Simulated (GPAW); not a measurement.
NaBi:

```
CELL_PARAMETERS angstrom
3.40520 0.00000 0.00000
0.00000 3.40520 0.00000
0.00000 0.00000 4.86714
ATOMIC_POSITIONS crystal
Bi 0.00000 0.00000 0.00000
Na 0.50000 0.50000 0.50000
```

The cell is a database's computed one.

```yaml
Program: GPAW 26.7.0
Task: relaxation of cell and atoms
Functional: RPBE
Potentials_or_basis: the program's PAW data sets (release 1.2.1) made for this functional
Cutoff: 800 eV
Basis: pw
k_mesh: 6 × 6 × 4
Occupations: fermi-dirac, width 0.05 eV
Spin: no spin polarisation
```

At the start: pressure 2.2 GPa; volume 28.22 Å³/atom.

Question: How do energy, volume and symmetry change on relaxing?

Answer: Over 9 steps the energy falls by 18.7 meV/atom and the volume is 30.52 Å³/atom (+8.1 %); space group P4/mmm (No. 123, to 0.05 Å).

Step by step:
```csv
step,energy change (eV),largest force (eV/Å),pressure (GPa),volume (Å³)
1,0.0000,0.0000,2.16,56.44
2,-0.0063,0.0000,1.88,56.90
3,-0.0308,0.0000,0.00,60.59
4,-0.0314,0.0000,-0.14,60.92
5,-0.0325,0.0000,-0.29,61.32
6,-0.0342,0.0000,-0.37,61.61
7,-0.0363,0.0000,-0.29,61.56
8,-0.0373,0.0000,-0.10,61.21
9,-0.0373,0.0000,-0.03,61.03
```

Final structure:
```xyz
2
Lattice="3.4230 0.0000 0.0000 0.0000 3.4230 0.0000 0.0000 0.0000 5.2088" Properties=species:S:1:pos:R:3 pbc="T T T"
Bi    0.0000    0.0000    0.0000
Na    1.7115    1.7115    2.6044
```

Caveat: the real-space grid changes only in steps as the cell moves.

Run time: the RPBE cell relaxation behind this (2 atoms in its input) took 2.8 min (wall time) on one thread of Intel Xeon Platinum 8488C (Sapphire Rapids). The host was shared with other jobs.
